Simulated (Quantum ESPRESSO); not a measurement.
# CuO (P-1) in Quantum ESPRESSO: equation of state

How stiff is CuO in PBEsol, and what volume does it want? The cell is scaled to several volumes.

Everything below comes from runs of Quantum ESPRESSO 7.5. Logs are shortened: lines on timing, memory, paths and dates and some standing lists are left out, and cuts for length are marked.

### 1 The structure

The typed cell holds 4 atoms: a = 2.880 Å, b = 2.880 Å, c = 5.176 Å, α = 89.81°, β = 89.81°, γ = 89.22°.

The cell comes from a database or a generator and needn't be the stable form of this composition.

### 2 Single point, PBEsol, 10.09 Å³/atom

pw.in

```
&CONTROL
  calculation = 'scf'
  prefix = 'pwscf'
  outdir = './tmp'
  pseudo_dir = './pseudo'
  tprnfor = .true.
  tstress = .true.
  disk_io = 'nowf'
/
&SYSTEM
  ibrav = 0
  nat = 4
  ntyp = 2
  ecutwfc = 56
  ecutrho = 448
  nbnd = 34
  occupations = 'smearing'
  smearing = 'fd'
  degauss = 0.00367493
/
&ELECTRONS
  conv_thr = 8d-10
  electron_maxstep = 120
  mixing_beta = 0.5
/
ATOMIC_SPECIES
Cu    63.5460 cu_pbesol_v1.2.uspp.F.UPF
O     15.9990 o_pbesol_v1.2.uspp.F.UPF
CELL_PARAMETERS angstrom
   2.8207191443    0.0000000000    0.0000000000
   0.0382751310    2.8205021813    0.0000000000
   0.0171382374    0.0168928653    5.0706699737
ATOMIC_POSITIONS crystal
Cu     0.0000000000    0.5000000000    0.0000000000
Cu     0.5000000000    0.0000000000    0.5000000000
O      0.9984239700    0.0016717800    0.7498871000
O      0.0015760300    0.9983282200    0.2501129000
K_POINTS automatic
9 9 5 0 0 0
```

Potentials or basis: GBRV 1.5 PBEsol.

Run with:

```console
> OMP_NUM_THREADS=1 mpirun -n 2 pw.x -nk 2 -in pw.in > pw.out
```

pw.out:

```text
This program is part of the open-source Quantum ESPRESSO suite
     for quantum simulation of materials; please cite
[... 6 lines left out ...]
     using ibrav=0 with symmetry is DISCOURAGED, use correct ibrav instead

     K-points division:     npool     =       2
     Subspace diagonalization in iterative solution of the eigenvalue problem:
     a serial algorithm will be used

     G-vector sticks info
     --------------------
     sticks:   dense  smooth     PW     G-vecs:    dense   smooth      PW
     Sum        1009     503    149                43501    15391    2569

     Using Slab Decomposition

     bravais-lattice index     =            0
     lattice parameter (alat)  =       5.3304  a.u.
     unit-cell volume          =     272.2377 (a.u.)^3
     number of atoms/cell      =            4
     number of atomic types    =            2
     number of electrons       =        50.00
     number of Kohn-Sham states=           34
     kinetic-energy cutoff     =      56.0000  Ry
     charge density cutoff     =     448.0000  Ry
     scf convergence threshold =      8.0E-10
     mixing beta               =       0.5000
     number of iterations used =            8  plain     mixing
     Exchange-correlation= SLA  PW   PSX  PSC
                           (   1   4  10   8   0   0   0)

     celldm(1)=   5.330387  celldm(2)=   0.000000  celldm(3)=   0.000000
     celldm(4)=   0.000000  celldm(5)=   0.000000  celldm(6)=   0.000000

     crystal axes: (cart. coord. in units of alat)
               a(1) = (   1.000000   0.000000   0.000000 )
               a(2) = (   0.013569   0.999923   0.000000 )
               a(3) = (   0.006076   0.005989   1.797651 )

     reciprocal axes: (cart. coord. in units 2 pi/alat)
               b(1) = (  1.000000 -0.013570 -0.003335 )
               b(2) = (  0.000000  1.000077 -0.003332 )
               b(3) = (  0.000000  0.000000  0.556281 )

     PseudoPot. # 1 for Cu read from file:
     cu_pbesol_v1.2.uspp.F.UPF
     Pseudo is Ultrasoft + core correction, Zval = 19.0
     Generated by new atomic code, or converted to UPF format
     Using radial grid of  867 points,  6 beta functions with:
                l(1) =   0
                l(2) =   0
                l(3) =   1
                l(4) =   1
                l(5) =   2
                l(6) =   2
     Q(r) pseudized with  8 coefficients,  rinner =    1.150   1.150   1.150
                                                       1.150   1.150

     PseudoPot. # 2 for O  read from file:
     o_pbesol_v1.2.uspp.F.UPF
     Pseudo is Ultrasoft + core correction, Zval =  6.0
     Generated by new atomic code, or converted to UPF format
     Using radial grid of  737 points,  5 beta functions with:
                l(1) =   0
                l(2) =   0
                l(3) =   1
                l(4) =   1
                l(5) =   2
     Q(r) pseudized with  8 coefficients,  rinner =    0.900   0.900   0.900
                                                       0.900   0.900

     atomic species   valence    mass     pseudopotential
     Cu               19.00    63.54600     Cu( 1.00)
     O                 6.00    15.99900     O ( 1.00)

      2 Sym. Ops., with inversion, found

   Cartesian axes

     site n.     atom                  positions (alat units)
         1        Cu     tau(   1) = (   0.0067846   0.4999615   0.0000000  )
         2        Cu     tau(   2) = (   0.5030379   0.0029944   0.8988257  )
         3        O      tau(   3) = (   1.0030028   0.0061626   1.3480357  )
         4        O      tau(   4) = (   0.0166423   0.9997493   0.4496158  )

     number of k points=   203  Fermi-Dirac smearing, width (Ry)=  0.0037

     Number of k-points >= 100: set verbosity='high' to print them.

     Dense  grid:    43501 G-vectors     FFT dimensions: (  36,  36,  72)

     Smooth grid:    15391 G-vectors     FFT dimensions: (  25,  25,  45)

     Check: negative core charge=   -0.000002

     Initial potential from superposition of free atoms

     starting charge      48.0000, renormalised to      50.0000
     Starting wfcs are   34 randomized atomic wfcs

     Self-consistent Calculation

     iteration #  1     ecut=    56.00 Ry     beta= 0.50
     Davidson diagonalization with overlap
     ethr =  1.00E-02,  avg # of iterations =  4.5

     total energy              =    -868.43980947 Ry
     estimated scf accuracy    <       5.40128283 Ry

     iteration #  2     ecut=    56.00 Ry     beta= 0.50
     Davidson diagonalization with overlap
     ethr =  1.00E-02,  avg # of iterations =  3.0

     total energy              =    -870.38815620 Ry
     estimated scf accuracy    <       9.62298132 Ry

     iteration #  3     ecut=    56.00 Ry     beta= 0.50
     Davidson diagonalization with overlap
     ethr =  1.00E-02,  avg # of iterations =  2.0

     total energy              =    -871.32957288 Ry
     estimated scf accuracy    <       0.39743539 Ry

     iteration #  4     ecut=    56.00 Ry     beta= 0.50
     Davidson diagonalization with overlap
     ethr =  7.95E-04,  avg # of iterations =  2.0

     total energy              =    -871.36695418 Ry
     estimated scf accuracy    <       0.05502054 Ry

     iteration #  5     ecut=    56.00 Ry     beta= 0.50
     Davidson diagonalization with overlap
     ethr =  1.10E-04,  avg # of iterations =  2.3

     total energy              =    -871.36199268 Ry
     estimated scf accuracy    <       0.03239217 Ry

     iteration #  6     ecut=    56.00 Ry     beta= 0.50
     Davidson diagonalization with overlap
     ethr =  6.48E-05,  avg # of iterations =  2.0

     total energy              =    -871.36237893 Ry
     estimated scf accuracy    <       0.01083265 Ry

     iteration #  7     ecut=    56.00 Ry     beta= 0.50
     Davidson diagonalization with overlap
     ethr =  2.17E-05,  avg # of iterations =  2.3
[... 32 lines left out ...]
     iteration # 12     ecut=    56.00 Ry     beta= 0.50
     Davidson diagonalization with overlap
     ethr =  5.25E-09,  avg # of iterations =  3.0

     total energy              =    -871.36244549 Ry
     estimated scf accuracy    <       0.00000006 Ry

     iteration # 13     ecut=    56.00 Ry     beta= 0.50
     Davidson diagonalization with overlap
     ethr =  1.20E-10,  avg # of iterations =  2.1

     total energy              =    -871.36244550 Ry
     estimated scf accuracy    <       0.00000007 Ry

     iteration # 14     ecut=    56.00 Ry     beta= 0.50
     Davidson diagonalization with overlap
     ethr =  1.20E-10,  avg # of iterations =  1.1

     total energy              =    -871.36244550 Ry
     estimated scf accuracy    <       0.00000002 Ry

     iteration # 15     ecut=    56.00 Ry     beta= 0.50
     Davidson diagonalization with overlap
     ethr =  3.55E-11,  avg # of iterations =  2.0

     total energy              =    -871.36244550 Ry
     estimated scf accuracy    <          1.3E-09 Ry

     iteration # 16     ecut=    56.00 Ry     beta= 0.50
     Davidson diagonalization with overlap
     ethr =  2.62E-12,  avg # of iterations =  2.9

     End of self-consistent calculation

     Number of k-points >= 100: set verbosity='high' to print the bands.

     the Fermi energy is    12.1366 ev

!    total energy              =    -871.36244550 Ry
     estimated scf accuracy    <          1.1E-10 Ry
     smearing contrib. (-TS)   =      -0.00137651 Ry
     internal energy E=F+TS    =    -871.36106899 Ry

     The total energy is F=E-TS. E is the sum of the following terms:
     one-electron contribution =    -630.10657611 Ry
     hartree contribution      =     341.74820392 Ry
     xc contribution           =     -91.12666274 Ry
     ewald contribution        =    -491.87603407 Ry

     convergence has been achieved in  16 iterations

     Forces acting on atoms (cartesian axes, Ry/au):

     atom    1 type  1   force =     0.00000000    0.00000000    0.00000000
     atom    2 type  1   force =     0.00000000    0.00000000    0.00000000
     atom    3 type  2   force =     0.00002273   -0.00009217    0.00045267
     atom    4 type  2   force =    -0.00002273    0.00009217   -0.00045267

     Total force =     0.000654     Total SCF correction =     0.000001

     Computing stress (Cartesian axis) and pressure

          total   stress  (Ry/bohr**3)                   (kbar)     P=      107.04
   0.00070026   0.00000059   0.00000211          103.01        0.09        0.31
   0.00000059   0.00069547   0.00000340            0.09      102.31        0.50
   0.00000211   0.00000340   0.00078727            0.31        0.50      115.81

=------------------------------------------------------------------------------=
   JOB DONE.
=------------------------------------------------------------------------------=
```

Wall time 2 min (2 MPI ranks of Arm Neoverse V2, shared host); peak memory 0.52 GiB.

Results:

* Free energy: -11855.4900 eV
* Pressure: 10.7 GPa
* Largest force: 0.012 eV/Å
* Band gap on the k mesh: none (metal or under the smearing width)

Caveat: the run has no spin polarisation; semilocal functionals often make such compounds metallic where correlation or magnetic order opens a gap, which also shifts bond lengths.

### 3 Single point, PBEsol, 10.30 Å³/atom

pw.in, as its differences from that of step 2:

```diff
@@ -29,5 +29,5 @@
 CELL_PARAMETERS angstrom
-   2.8207191443    0.0000000000    0.0000000000
-   0.0382751310    2.8205021813    0.0000000000
-   0.0171382374    0.0168928653    5.0706699737
+   2.8405840181    0.0000000000    0.0000000000
+   0.0385446830    2.8403655272    0.0000000000
+   0.0172589332    0.0170118330    5.1063800938
 ATOMIC_POSITIONS crystal
```

Potentials or basis: GBRV 1.5 PBEsol.

Run with:

```console
> OMP_NUM_THREADS=1 mpirun -n 2 pw.x -nk 2 -in pw.in > pw.out
```

It took 1.8 min on 2 MPI ranks of Arm Neoverse V2, shared host; peak memory 0.52 GiB.

It converged, with:

| Quantity | Value |
| --- | --- |
| Free energy | -11855.5374 eV |
| Pressure | 6.1 GPa |
| Largest force | 0.012 eV/Å |
| Band gap on the k mesh | none (metal or under the smearing width) |

Caveat: the run has no spin polarisation; semilocal functionals often make such compounds metallic where correlation or magnetic order opens a gap, which also shifts bond lengths.

[end of part 1 of 2]
